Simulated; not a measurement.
CaSn: a run of the program with trial settings.

```yaml
crystal:
  lattice:
    - [2.4137587036, -5.7536516561, 0.0]
    - [2.4137587036, 5.7536516561, 0.0]
    - [0.0, 0.0, 4.38320957]
  atoms:
    - { symbol: Ca, position: [0.1333139, 0.8666861, 0.25] }
    - { symbol: Ca, position: [0.8666861, 0.1333139, 0.75] }
    - { symbol: Sn, position: [0.4156536, 0.5843464, 0.25] }
    - { symbol: Sn, position: [0.5843464, 0.4156536, 0.75] }
basis:
  ecutwfc: 310
kpoints:
  mp_grid: { grid: [4, 4, 4] }
hamiltonian:
  xc: pbe
scf:
  occupations: { method: methfessel_paxton, width: 0.035 }
  n_extra_bands: 30
output:
  forces: true
  stress: true
  eigenvalues: true
```

Command:

```bash
dft run input.yaml --threads 1 --pin off --max-ram 1331MiB --backend cpu --events-out ev --progress --plain --runs-dir out
```

Output, shortened (HF is the Harris–Foulkes energy, dr2 the density residual in eV):

```text
Warning: basis.ecutwfc = 310 eV is below the records' recommended 420 eV, and the density's cutoff is lower with it unless basis.ecutrho_ratio is high enough to keep the records' density cutoff: compare with a run at a higher cutoff
scf.n_extra_bands = 30 over 24 filled bands (N_el = 48.0): the run solves 54 bands
Pseudopotential: Ca, paw, valence charge 10, recommended cutoff 420 eV (normal)
Pseudopotential: Sn, paw, valence charge 14, recommended cutoff 420 eV (normal)
Crystal: 4 atoms, lattice volume = 121.747 Å³
Basis set: ecut = 310 eV, 1503 PW (Γ), exchange–correlation on 72×72×54 points (8 copies of the dense FFT grid, shifted against one another)
Bands: 54, of which v1, the nominal top of the filled ones, is band 24 counted from 1 (23 counted from 0)
Symmetry: 8 space group operations
Space group: Cmcm (ITA 63), of the structure as read, at distance tolerance 5.0e-5 Å
k-points: 21 of 64
Initial density: superposition of atomic densities, corrected by the library's trained network
SCF iter   1: HF=-15684.608047 eV  Δρ=1.62e-3  dr2=5.48e-3
SCF iter   2: HF=-15684.607725 eV  S|Δr|=    0.00e0  Δρ=7.39e-4  dr2=7.05e-4
SCF iter   3: HF=-15684.607875 eV  S|Δr|=    0.00e0  Δρ=2.56e-4  dr2=7.53e-5
SCF iter   4: HF=-15684.607929 eV  S|Δr|=    0.00e0  Δρ=5.84e-5  dr2=4.17e-6
SCF iter   5: HF=-15684.607932 eV  S|Δr|=    0.00e0  Δρ=1.37e-5  dr2=2.52e-7
SCF iter   6: F=-15684.607932 eV  HF=-15684.607932 eV  S|Δr|=    0.00e0  Δρ=2.80e-6  dr2=8.09e-9
SCF 1 converged in 6 iterations: F = -15684.607932 eV  dr2 = 8.09e-9
SCF converged after 6 iterations
Stability not checked: this state was not tested for a lower state beside it, because cold or Methfessel-Paxton smearing, or corrected tetrahedra, fill the levels in a way that the test cannot read (fill_not_monotonic; see scf.lower_state_search)
Free energy (F): -15684.607932 eV
E sigma→0 (E₀):  -15684.607977 eV
Entropy (-TS):   0.000180 eV (0.045 meV/atom)
Fermi energy:    8.512359 eV
--- Forces (eV/Å), atoms counted from 1 ---
  atom   1  Ca     0.00000000    -0.00713946     0.00000000
  atom   2  Ca    -0.00000000     0.00713946     0.00000000
  atom   3  Sn    -0.00000000     0.11937922     0.00000000
  atom   4  Sn     0.00000000    -0.11937922     0.00000000
--- Stress (GPa, compression-positive) ---
       -0.201121       0.000000      -0.000000
        0.000000       0.546395       0.000000
       -0.000000       0.000000       1.419537
  P = ⅓ Tr σ = 0.5883 GPa (5.883 kbar)
```

Settings here are deliberately varied, not converged.

Of two timed runs behind this (PBE single point; inputs of 4 atoms), the shorter needed 5.3 s of wall time and the longer 5.4 s, on one thread (processor not recorded). The program was a development build.
